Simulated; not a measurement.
What does this script print? It uses an electronic-structure code, Python API.

`cain.cif`
```cif
data_CaIn
_cell_length_a 3.843365
_cell_length_b 3.843365
_cell_length_c 3.843365
_cell_angle_alpha 90.00000
_cell_angle_beta 90.00000
_cell_angle_gamma 90.00000
_symmetry_space_group_name_H-M 'P 1'
_symmetry_Int_Tables_number 1
loop_
_symmetry_equiv_pos_as_xyz
'x, y, z'
loop_
_atom_site_label
_atom_site_type_symbol
_atom_site_fract_x
_atom_site_fract_y
_atom_site_fract_z
Ca1 Ca    0.000000    0.000000    0.000000
In2 In    0.500000    0.500000    0.500000
```

The script, `cain.py`:
```python
"""One structure of CaIn under several functionals."""

import warnings

import dft as az
from ase.io import read

warnings.simplefilter("ignore", az.DeckWarning)

atoms = read("cain.cif")
xtal = az.Crystal.from_ase(atoms)

model = (
    xtal.calculation()
    .scf(extra_bands=4)
    .basis(380)
    .kpoints(6, shift=0.5)
    .accuracy("low")
    .occupations("Fermi-Dirac", width=0.15)
    .stress()
)

rows = []
for value in ["lda", "blyp", "pbesol"]:
    rep = model.functional(value).run(threads=1).report
    rows.append((value, rep["free_energy_ev"] / len(rep["lattice"]["sites"]), rep["n_iterations"], sum(rep["stress_gpa"][i][i] for i in range(3)) / 3, rep["n_kpoints"]))

print("  functional   F/atom (eV)    iterations       P (GPa)      k-points")
for row in rows:
    print(f"{str(row[0]):>12s}  {row[1]:12.5f}  {row[2]:12d}  {row[3]:12.3f}  {row[4]:12d}")
```

```console
$ python cain.py
  functional   F/atom (eV)    iterations       P (GPa)      k-points
         lda   -3615.43400             6        -2.878            10
        blyp   -3718.72575             7         2.386            10
      pbesol   -3660.08379             7        -1.052            10
```

The cutoff lies under the one recommended for these potentials. Under the recommended cutoff a pressure can be off by several GPa, even in sign. BLYP can be off by several per cent in the lattices of metals, and by several GPa in the pressure at a fixed cell. For a metal this k-point mesh is coarse: on a finer one energies can move by several to tens of meV an atom and pressures by half a GPa or more, differences at one mesh by less. A Fermi-Dirac width this large means warm electrons, whose thermal share enters the free energy. Pressure is positive in compression. This cell is a computed structure, which may not be the phase found in nature. Total energies of different functionals can't be compared; pressures, moments and gaps at this one structure can. The script silences the warnings on its input, which a real study should read. Run time: 4.1 s on 1 thread of Intel(R) Xeon(R) Processor @ 2.30GHz (shared host), peak memory 0.53 GiB.
